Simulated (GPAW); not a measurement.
# ZnS (F-43m) in GPAW: further runs

The runs below take ZnS through band structure, equation of state, with mBEEF, SCAN+D4, rSCAN, BEEF-vdW.

Program: GPAW 26.7.0. These are calculated values, not measurements. Logs are shortened: lines on timing, memory, paths and dates and some standing lists are left out, and cuts for length are marked. The log counts tension as positive stress, the text compression.

**Measured values to compare with.**

From “Electronic, vibrational, and thermodynamic properties of ZnS (zincblende and rocksalt structure)”, 2009, arxiv:0911.5022, for a bulk crystal of ZnS at 19 K: band gap 3.85 eV (direct).

The results are compared with them further down.

### Step 1. The structure

It takes space group F-43m (No. 216, cubic). Conventional cell: a = 5.404 Å, b = 5.404 Å, c = 5.404 Å, α = 90.00°, β = 90.00°, γ = 90.00°. Around Zn (site symmetry -43m) lie 4 S at 2.34 Å. Around S (site symmetry -43m) lie 4 Zn at 2.34 Å.

### Step 2. Band structure, mBEEF

The input, run.py:

```python
from ase.dft.bandgap import bandgap
from ase.io import write
from ase.spacegroup import crystal
from ase.units import GPa
from gpaw import GPAW, PW

# Zn 4c
# S 4a
atoms = crystal(['Zn', 'S'],
                basis=[[0.25, 0.25, 0.25],
                       [0.0, 0.0, 0.0]],
                spacegroup=216, setting=1,  # F-43m
                cellpar=[5.404, 5.404, 5.404, 90.0, 90.0, 90.0],
                primitive_cell=True)

calc = GPAW(mode=PW(600),
            xc='mBEEF',
            kpts={'size': (7, 7, 7), 'gamma': True},
            occupations={'name': 'fermi-dirac', 'width': 0.05},
            nbands=18,
            convergence={'density': 1e-05, 'energy': 1e-05},
            maxiter=150,
            txt='gpaw.txt')
atoms.calc = calc
energy = atoms.get_potential_energy()
forces = atoms.get_forces()
stress = atoms.get_stress()
calc.write('gs.gpw')
write('result.traj', atoms)
print(f'Energy: {energy:.6f} eV')
print('Forces (eV/A):')
print(forces.round(4))
print('Stress (GPa):', (stress / GPa).round(3))
print('Fermi level:', round(calc.get_fermi_level(), 4), 'eV')
print(f'Gap: {bandgap(calc)[0]:.4f} eV, direct: {bandgap(calc, direct=True)[0]:.4f} eV')

path = atoms.cell.bandpath('GXWKGLUWLK,UX', npoints=60, eps=1e-4)
bs_calc = calc.fixed_density(kpts=path, symmetry='off', nbands=28,
                             convergence={'bands': 'CBM+6.0', 'eigenstates': 1e-6}, txt='bands.txt')
bs = bs_calc.band_structure()
bs.write('bs.json')
print(f'Gap on the path: {bandgap(bs_calc)[0]:.4f} eV')
```

Potentials or basis: GPAW PAW data sets (gpaw-data 1.2.1), pw.

Run with:

```console
> OMP_NUM_THREADS=1 python run.py
```

gpaw.txt:

```text
__  _  _
 | _ |_)|_||  |
 |__||  | ||/\| - 26.7.0

Input parameters:
  mode=PW(ecut=600.0),
  convergence={'density': 1e-05, 'energy': 1e-05},
  kpts=MonkhorstPack(size=(7, 7, 7), gamma=True),
  maxiter=150,
  nbands=18,
  occupations=Occupations(name='fermi-dirac', width=0.05),
  xc=XC(name='mBEEF')

Diagonalizing LCAO Hamiltonian
Converting LCAO to pw mode

           Zn

       S

Atoms  # Å, Bohr magnetons
|   | symbol |        x |        y |        z |    initial magnetic moments |
|---|--------|----------|----------|----------|-----------------------------|
| 0 |     Zn | 1.351000 | 1.351000 | 1.351000 | ( 0.0000,  0.0000,  0.0000) |
| 1 |      S | 0.000000 | 0.000000 | 0.000000 | ( 0.0000,  0.0000,  0.0000) |

Unit cell  # Å
| periodic |        x |        y |        z |  lengths |    angles |
|----------|----------|----------|----------|----------|-----------|
|      yes | 0.000000 | 2.702000 | 2.702000 | 3.821205 | 60.000000 |
|      yes | 2.702000 | 0.000000 | 2.702000 | 3.821205 | 60.000000 |
|      yes | 2.702000 | 2.702000 | 0.000000 | 3.821205 | 60.000000 |

Number of symmetries: 24
Symmetry operations  # r_c * U_cc + t_c -> r_c
|    | kind |            matrix            |
|----|------|------------------------------|
|  0 |  E   |  1, 0, 0,  0, 1, 0,  0, 0, 1 |
|  1 |  σ   |  1, 0, 0,  0, 0, 1,  0, 1, 0 |
|  2 |  σ   |  1, 0,-1,  0, 1,-1,  0, 0,-1 |
|  3 |  C3  |  1, 0,-1,  0, 0,-1,  0, 1,-1 |
|  4 |  C3  |  1,-1, 0,  0,-1, 1,  0,-1, 0 |
|  5 |  σ   |  1,-1, 0,  0,-1, 0,  0,-1, 1 |
|  6 |  σ   |  0, 1, 0,  1, 0, 0,  0, 0, 1 |
|  7 |  C3  |  0, 1, 0,  0, 0, 1,  1, 0, 0 |
|  8 |  C2  |  0, 1,-1,  1, 0,-1,  0, 0,-1 |
|  9 |  S4  |  0, 1,-1,  0, 0,-1,  1, 0,-1 |
| 10 |  C3  |  0, 0, 1,  1, 0, 0,  0, 1, 0 |
| 11 |  σ   |  0, 0, 1,  0, 1, 0,  1, 0, 0 |
| 12 |  S4  |  0, 0,-1,  1, 0,-1,  0, 1,-1 |
| 13 |  C3  |  0, 0,-1,  0, 1,-1,  1, 0,-1 |
| 14 |  S4  |  0,-1, 1,  1,-1, 0,  0,-1, 0 |
| 15 |  C2  |  0,-1, 1,  0,-1, 0,  1,-1, 0 |
| 16 |  C3  |  0,-1, 0,  1,-1, 0,  0,-1, 1 |
| 17 |  S4  |  0,-1, 0,  0,-1, 1,  1,-1, 0 |
| 18 |  S4  | -1, 1, 0, -1, 0, 1, -1, 0, 0 |
| 19 |  C3  | -1, 1, 0, -1, 0, 0, -1, 0, 1 |
| 20 |  C3  | -1, 0, 1, -1, 1, 0, -1, 0, 0 |
| 21 |  S4  | -1, 0, 1, -1, 0, 0, -1, 1, 0 |
| 22 |  σ   | -1, 0, 0, -1, 1, 0, -1, 0, 1 |
| 23 |  C2  | -1, 0, 0, -1, 0, 1, -1, 1, 0 |

BZ-sampling:
  Number of BZ points: 343
  Number of IBZ points: 20

  Monkhorst-Pack size: [7, 7, 7]
  Monkhorst-Pack shift: [0, 0, 0]

K-points  # in reciprocal-cell coordinates
|     |                                coordinates |     weight |
|-----|--------------------------------------------|------------|
|   0 | (  0.00000000,   0.00000000,   0.00000000) | 0.00291545 |
|   1 | (  0.14285714,   0.14285714,   0.00000000) | 0.01749271 |
|   2 | (  0.14285714,   0.14285714,   0.14285714) | 0.02332362 |
|   3 | (  0.28571429,   0.14285714,   0.14285714) | 0.03498542 |
|   4 | (  0.28571429,   0.28571429,   0.00000000) | 0.01749271 |
|   5 | (  0.28571429,   0.28571429,   0.14285714) | 0.06997085 |
|   6 | (  0.28571429,   0.28571429,   0.28571429) | 0.02332362 |
|   7 | (  0.42857143,  -0.28571429,  -0.28571429) | 0.03498542 |
|   8 | (  0.42857143,   0.28571429,  -0.42857143) | 0.13994169 |
|   9 | (  0.42857143,   0.28571429,  -0.28571429) | 0.06997085 |
| ... |                                            |            |
|  19 | (  0.42857143,   0.42857143,   0.42857143) | 0.02332362 |

Plane wave coefficients: 1363
Cutoff: 600.0 eV

Spin-components: 1 (collinear spins)
Bands:           18
Projectors:      11
Spin-degeneracy: 2
Datatype:        complex128

Parallelization:
  kpt:    1
  domain: 1
  band:   1

Density:
  Valence electrons: 18.0
  Components: 1
  Grid points: [24 24 24]
  Charge: 0.0  # |e|

Potential:
  Grid points: [24 24 24]

species:
  Zn:
    name:    Zinc
    Z:       30.0
    valence: 12
    core:    18
    charge:  0.0  # [|e|]
    compensation charges:
      type: gauss
      rc: 0.37  # [Å]
      lmax: 2
    cutoffs:
      filter: 2.14  # [Å]
      core: 2.28  # [Å]
    projectors
    | kind |    occ | energy [eV] | rcut [Å] |
    |------|--------|-------------|----------|
    |   4s |  2.000 |      -5.977 |    1.286 |
    |   4p |  0.000 |      -1.117 |    1.270 |
    |   3d | 10.000 |     -10.142 |    1.180 |
    |    s |        |      21.234 |    1.286 |
    |    p |        |      26.095 |    1.270 |
    |    d |        |      17.070 |    1.180 |

    Using partial waves for Zn as LCAO basis

  S:
    name:    Sulfur
    Z:       16.0
    valence: 6
    core:    10
    charge:  0.0  # [|e|]
    compensation charges:
      type: gauss
      rc: 0.24  # [Å]
      lmax: 2
    cutoffs:
      filter: 1.77  # [Å]
      core: 1.66  # [Å]
    projectors
    | kind |    occ | energy [eV] | rcut [Å] |
    |------|--------|-------------|----------|
    |   3s |  2.000 |     -17.254 |    0.974 |
    |   3p |  4.000 |      -7.008 |    0.979 |
    |    s |        |       9.957 |    0.974 |
    |    p |        |      20.203 |    0.979 |
    |    d |        |       0.000 |    0.900 |

    Using partial waves for S as LCAO basis

Reference energy: -59718.946550  # eV

eigensolver:
  PPCG
  Converge bands: occupied
  niter=2

density mixing:
  MSR1-Mixer
  Pratt-step length: 0.05
  Maximum mixing coefficient: 0.75
  Old densities: 10
  SVD Regularization: 0.005
  Good broyden scale: 1.0
  Trust region scale: 1.0
  Backstep threshold: 4.0
  History deletion threshold: 6.0
  Fourier metric: weight=20.0, sigma=0.015

occupation numbers:
  Fermi-Dirac:
    width: 0.0500  # eV

poisson solver:
  ecut: 4800.0  # eV

xc functional:
  name: mBEEF with 2 nearest neighbor stencil

convergence criteria:
- Maximum integral of absolute [dens]ity change: 1e-05 electrons / valence electron
- Maximum [total energy] change in last 3 cyles: 1e-05 eV / valence electron
- Maximum integral of absolute [eigenst]ate change: 4e-08 eV^2 / valence electron
maximum number of iterations: 150

SCF iterations
|iter     | |      energy | eigst |  dens |
|---------|-|-------------|-------|-------|
|iter:   1| | -100.545777 | -0.00 |       |
|iter:   2| |  -92.214477 | -0.33 | -1.19 |
|iter:   3| |  -93.151328 | -0.61 | -1.17 |
|iter:   4| |  -92.442269 | -1.17 | -1.18 |
|iter:   5| |  -92.119515 | -1.23 | -1.33 |
|iter:   6| |  -92.126375 | -2.45 | -1.83 |
|iter:   7| |  -92.123116 | -2.77 | -2.17 |
|iter:   8| |  -92.123253 | -4.08 | -3.03 |
|iter:   9| |  -92.123276c| -5.00 | -3.22 |
|iter:  10| |  -92.123273c| -6.12 | -3.68 |
|iter:  11| |  -92.123273c| -7.08 | -4.25 |
|iter:  12| |  -92.123273c| -8.37c| -4.93 |
|iter:  13| |  -92.123273c| -8.13c| -5.60c|

Converged in 13 steps
Energy contributions relative to reference atoms: (reference = -59718.946550)

Energy contributions:
  Kinetic:          39.256608
  Coulomb:         -34.450880
  Zero:              0.084064
  External:          0.000000
  Xc:              -97.013064
  Entropy:          -0.000000
  Spinorbit:         0.000000
  ----------------------------
  Free energy:     -92.123273
  Extrapolated:    -92.123273

dipole moment: (-19.951917, -19.951917, -19.951917)  # |e|*Ang

Fermi level: 5.221
Eigenvalues  # (at kpt = [0.000, 0.000, 0.000])
| band index |      eig [eV] | occ [0-2] |
|------------|---------------|-----------|
|          0 |       -10.531 |     2.000 |
|          1 |        -3.249 |     2.000 |
|          2 |        -3.249 |     2.000 |
|          3 |        -3.249 |     2.000 |
|          4 |        -2.705 |     2.000 |
|          5 |        -2.705 |     2.000 |
|          6 |         3.177 |     2.000 |
|          7 |         3.177 |     2.000 |
|          8 |         3.177 |     2.000 |
|          9 |         6.114 |     0.000 |
|         10 |        10.205 |     0.000 |
|         11 |        10.206 |     0.000 |
|         12 |        10.206 |     0.000 |
|         13 |        15.517 |     0.000 |
|         14 |        15.517 |     0.000 |
|         15 |        16.191 |     0.000 |
|         16 |        18.862 |     0.000 |
|         17 |        18.862 |     0.000 |

Gap: 2.937 eV
Transition (v -> c):
  (s=0, k=0, n=8, [0.00, 0.00, 0.00]) -> (s=0, k=0, n=9, [0.00, 0.00, 0.00])
No difference between direct/indirect transitions

Forces  # eV/Ang
|        x |        y |        z |
|----------|----------|----------|
|  0.00000 | -0.00000 | -0.00000 |  # Zn   0
| -0.00000 |  0.00000 | -0.00000 |  # S    1

Stress tensor  # eV/Ang^3
|         x |         y |         z |
|-----------|-----------|-----------|
| -0.004905 |  0.000000 | -0.000000 |
|  0.000000 | -0.004905 | -0.000000 |
| -0.000000 | -0.000000 | -0.004905 |

# Writing to gs.gpw (mode='')
```

Wall time 56 s (1 thread of INTEL XEON PLATINUM 8581C at 2.30GHz (Emerald Rapids), shared host); peak memory 0.32 GiB.

What came out:

* Free energy: -92.1233 eV
* Pressure: 0.8 GPa
* Band gap on the k mesh: 2.94 eV, direct
* Band gap along the path: 2.94 eV, direct

Levels at the corners of the path, in eV from the valence-band top:
```csv
point,band 6,band 7,band 8,band 9,band 10,band 11,band 12,band 13
Γ,-5.88,0.00,0.00,0.00,2.94,7.03,7.03,7.03
X,-5.66,-4.53,-2.22,-2.22,4.17,4.70,12.03,12.87
W,-5.50,-4.56,-2.68,-2.67,6.42,6.61,8.69,9.05
K,-5.55,-4.59,-3.05,-1.80,4.83,6.62,10.26,10.51
Γ,-5.88,0.00,0.00,0.00,2.94,7.03,7.03,7.03
L,-5.68,-5.24,-0.87,-0.87,4.02,7.57,7.57,9.88
U,-5.55,-4.59,-3.05,-1.80,4.83,6.62,10.26,10.51
W,-5.50,-4.56,-2.68,-2.67,6.42,6.61,8.69,9.05
L,-5.68,-5.24,-0.87,-0.87,4.02,7.57,7.57,9.88
K,-5.55,-4.59,-3.05,-1.80,4.83,6.62,10.26,10.51
U,-5.55,-4.59,-3.05,-1.80,4.83,6.62,10.26,10.51
X,-5.66,-4.53,-2.22,-2.22,4.17,4.70,12.03,12.87
```

Caveat: the PAW data sets were made with another functional, which shifts forces and pressure a little.

### Step 3. Equation of state, SCAN+D4

The input, run.py:

```python
from ase.calculators.mixing import SumCalculator
from ase.eos import EquationOfState
from ase.io import Trajectory, read
from ase.units import GPa
from dftd4.ase import DFTD4
from gpaw import GPAW, PW

atoms = read('ZnS.xyz')

traj = Trajectory('eos.traj', 'w')
volumes, energies = [], []
for x in [0.94, 0.96, 0.98, 1.0, 1.02, 1.04, 1.06]:
    a = atoms.copy()
    a.set_cell(atoms.cell * x**(1 / 3), scale_atoms=True)
    calc = GPAW(mode=PW(600),
                xc='MGGA_X_SCAN+MGGA_C_SCAN',
                kpts={'size': (7, 7, 7), 'gamma': True},
                occupations={'name': 'fermi-dirac', 'width': 0.05},
                nbands=18,
                convergence={'density': 1e-05, 'energy': 1e-05},
                maxiter=150,
                txt=f'eos-{x:.2f}.txt')
    a.calc = SumCalculator([calc, DFTD4(method='scan')])
    energies.append(a.get_potential_energy())
    volumes.append(a.get_volume())
    p = -a.get_stress()[:3].mean() / GPa
    calc.write(f'eos-{x:.2f}.gpw')
    traj.write(a)
    print(f'{x:.2f} {volumes[-1]:10.4f} A^3 {energies[-1]:14.6f} eV {p:9.3f} GPa', flush=True)

v0, e0, B = EquationOfState(volumes, energies, eos='birchmurnaghan').fit()
print(f'V0 = {v0:.4f} A^3, E0 = {e0:.6f} eV, B0 = {B / GPa:.2f} GPa')
```

The input, ZnS.xyz:

```xyz
2
Lattice="0.0000000000 2.7020000000 2.7020000000 2.7020000000 0.0000000000 2.7020000000 2.7020000000 2.7020000000 0.0000000000" Properties=species:S:1:pos:R:3 pbc="T T T"
Zn     4.0530000000      4.0530000000      4.0530000000
S      0.0000000000      0.0000000000      0.0000000000
```

Potentials or basis: GPAW PAW data sets (gpaw-data 1.2.1), pw.

Run with:

```console
> OMP_NUM_THREADS=1 python run.py
```

Wall time 2.2 min (1 thread of INTEL XEON PLATINUM 8581C at 2.30GHz (Emerald Rapids), shared host); peak memory 0.75 GiB.

Results (log left out):

* Equilibrium volume: 19.20 Å³/atom (rough: see the caveat)
* Bulk modulus: 84 GPa (rough)

Energy against volume, from the lowest point:
| volume (Å³/atom) | energy (meV/atom) |
| --- | --- |
| 18.543 | 5.94 |
| 18.938 | 0.68 |
| 19.332 | 0.00 |
| 19.727 | 3.38 |
| 20.121 | 10.43 |
| 20.516 | 20.74 |
| 20.910 | 33.96 |

Caveat: the PAW data sets were made with another functional, which shifts forces and pressure a little.

### Step 4. Band structure, rSCAN

The input, run.py:

```python
from ase.dft.bandgap import bandgap
from ase.io import write
from ase.spacegroup import crystal
from ase.units import GPa
from gpaw import GPAW, PW

# Zn 4c
# S 4a
atoms = crystal(['Zn', 'S'],
                basis=[[0.25, 0.25, 0.25],
                       [0.0, 0.0, 0.0]],
                spacegroup=216, setting=1,  # F-43m
                cellpar=[5.404, 5.404, 5.404, 90.0, 90.0, 90.0],
                primitive_cell=True)

calc = GPAW(mode=PW(600),
            xc='MGGA_X_RSCAN+MGGA_C_RSCAN',
            kpts={'size': (7, 7, 7), 'gamma': True},
            occupations={'name': 'fermi-dirac', 'width': 0.05},
            nbands=18,
            convergence={'density': 1e-05, 'energy': 1e-05},
            maxiter=150,
            txt='gpaw.txt')
atoms.calc = calc
energy = atoms.get_potential_energy()
forces = atoms.get_forces()
stress = atoms.get_stress()
calc.write('gs.gpw')
write('result.traj', atoms)
print(f'Energy: {energy:.6f} eV')
print('Forces (eV/A):')
print(forces.round(4))
print('Stress (GPa):', (stress / GPa).round(3))
print('Fermi level:', round(calc.get_fermi_level(), 4), 'eV')
print(f'Gap: {bandgap(calc)[0]:.4f} eV, direct: {bandgap(calc, direct=True)[0]:.4f} eV')

path = atoms.cell.bandpath('GXWKGLUWLK,UX', npoints=100, eps=1e-4)
bs_calc = calc.fixed_density(kpts=path, symmetry='off', nbands=28,
                             convergence={'bands': 'CBM+6.0', 'eigenstates': 1e-6}, txt='bands.txt')
bs = bs_calc.band_structure()
bs.write('bs.json')
print(f'Gap on the path: {bandgap(bs_calc)[0]:.4f} eV')
```

Potentials or basis: GPAW PAW data sets (gpaw-data 1.2.1), pw.

Run with:

```console
> OMP_NUM_THREADS=1 python run.py
```

gpaw.txt:

```text
__  _  _
 | _ |_)|_||  |
 |__||  | ||/\| - 26.7.0

Input parameters:
  mode=PW(ecut=600.0),
  convergence={'density': 1e-05, 'energy': 1e-05},
  kpts=MonkhorstPack(size=(7, 7, 7), gamma=True),
  maxiter=150,
  nbands=18,
  occupations=Occupations(name='fermi-dirac', width=0.05),
  xc=XC(name='MGGA_X_RSCAN+MGGA_C_RSCAN')

Diagonalizing LCAO Hamiltonian
Converting LCAO to pw mode

           Zn

       S

Atoms  # Å, Bohr magnetons
|   | symbol |        x |        y |        z |    initial magnetic moments |
|---|--------|----------|----------|----------|-----------------------------|
| 0 |     Zn | 1.351000 | 1.351000 | 1.351000 | ( 0.0000,  0.0000,  0.0000) |
| 1 |      S | 0.000000 | 0.000000 | 0.000000 | ( 0.0000,  0.0000,  0.0000) |

Unit cell  # Å
| periodic |        x |        y |        z |  lengths |    angles |
|----------|----------|----------|----------|----------|-----------|
[... 178 lines left out ...]
|iter:  12| |  -28.060384c| -9.25c| -5.24c|

Converged in 12 steps
Energy contributions relative to reference atoms: (reference = -59718.946550)

Energy contributions:
  Kinetic:          22.385583
  Coulomb:         -19.215890
  Zero:             -0.121803
  External:          0.000000
  Xc:              -31.108275
  Entropy:          -0.000000
  Spinorbit:         0.000000
  ----------------------------
  Free energy:     -28.060384
  Extrapolated:    -28.060384

dipole moment: (-19.975957, -19.975957, -19.975957)  # |e|*Ang

Fermi level: 5.153
Eigenvalues  # (at kpt = [0.000, 0.000, 0.000])
| band index |      eig [eV] | occ [0-2] |
|------------|---------------|-----------|
|          0 |       -10.236 |     2.000 |
|          1 |        -3.062 |     2.000 |
|          2 |        -3.062 |     2.000 |
|          3 |        -3.062 |     2.000 |
|          4 |        -2.518 |     2.000 |
|          5 |        -2.518 |     2.000 |
[... 10 lines left out ...]
|         16 |        18.681 |     0.000 |
|         17 |        18.681 |     0.000 |

Gap: 2.646 eV
Transition (v -> c):
  (s=0, k=0, n=8, [0.00, 0.00, 0.00]) -> (s=0, k=0, n=9, [0.00, 0.00, 0.00])
No difference between direct/indirect transitions

Forces  # eV/Ang
|       x |        y |        z |
|---------|----------|----------|
| 0.00000 | -0.00000 | -0.00000 |  # Zn   0
| 0.00000 | -0.00000 | -0.00000 |  # S    1

Stress tensor  # eV/Ang^3
|        x |        y |        z |
|----------|----------|----------|
| 0.007330 | 0.000000 | 0.000000 |
| 0.000000 | 0.007330 | 0.000000 |
| 0.000000 | 0.000000 | 0.007330 |

# Writing to gs.gpw (mode='')
```

stdout:

```text
Energy: -28.060384 eV
Forces (eV/A):
[[ 0. -0. -0.]
 [ 0. -0. -0.]]
Stress (GPa): [1.174 1.174 1.174 0.    0.    0.   ]
Fermi level: 5.1535 eV
Gap: 2.6463 eV, direct: 2.6463 eV
Gap on the path: 2.6463 eV
```

bands.txt:

```text
Diagonalizing LCAO Hamiltonian
Converting LCAO to pw mode
convergence criteria:
- Maximum integral of absolute [eigenst]ate change: 1e-06 eV^2 / valence electron
maximum number of iterations: 150

SCF iterations
|iter     | |      energy | eigst |  dens |
|---------|-|-------------|-------|-------|
[... 107 lines left out ...]
         [0.375     , 0.375     , 0.75      ],
         [0.625     , 0.25      , 0.625     ],
         [0.60416667, 0.20833333, 0.60416667],
         [0.58333333, 0.16666667, 0.58333333],
         [0.5625    , 0.125     , 0.5625    ],
         [0.54166667, 0.08333333, 0.54166667],
         [0.52083333, 0.04166667, 0.52083333],
         [0.5       , 0.        , 0.5       ]])),
  maxiter=150,
  nbands=28,
  occupations=Occupations(name='fermi-dirac', width=0.05),
  symmetry=Symmetry(point_group=False, time_reversal=False),
  xc=XC(name='MGGA_X_RSCAN+MGGA_C_RSCAN')
```

Wall time 75 s (1 thread of INTEL XEON PLATINUM 8581C at 2.30GHz (Emerald Rapids), shared host); peak memory 0.36 GiB.

What came out:

```
Free energy             : -28.0604 eV
Pressure                : -1.2 GPa
Band gap on the k mesh  : 2.65 eV, direct
Band gap along the path : 2.65 eV, direct
```

Levels at the corners of the path, in eV from the valence-band top:
```
point  band 5  band 6  band 7  band 8  band 9  band 10  band 11  band 12  band 13
    Γ   -5.94   -5.94    0.00    0.00    0.00     2.65     6.86     6.86     6.86
    X   -5.87   -5.73   -4.61   -2.28   -2.28     3.71     4.47    11.72    12.75
    W   -5.99   -5.54   -4.63   -2.81   -2.78     6.03     6.57     8.44     8.64
    K   -5.91   -5.60   -4.67   -3.18   -1.85     4.49     6.41     9.91    10.34
    Γ   -5.94   -5.94    0.00    0.00    0.00     2.65     6.86     6.86     6.86
    L   -5.91   -5.74   -5.39   -0.89   -0.89     3.79     7.35     7.35     9.39
    U   -5.91   -5.60   -4.67   -3.18   -1.85     4.49     6.41     9.91    10.34
    W   -5.99   -5.54   -4.63   -2.81   -2.78     6.03     6.57     8.44     8.64
    L   -5.91   -5.74   -5.39   -0.89   -0.89     3.79     7.35     7.35     9.39
    K   -5.91   -5.60   -4.67   -3.18   -1.85     4.49     6.41     9.91    10.34
    U   -5.91   -5.60   -4.67   -3.18   -1.85     4.49     6.41     9.91    10.34
    X   -5.87   -5.73   -4.61   -2.28   -2.28     3.71     4.47    11.72    12.75
```

Caveat: the PAW data sets were made with another functional, which shifts forces and pressure a little.

(Part 1 of 2 ends here.)
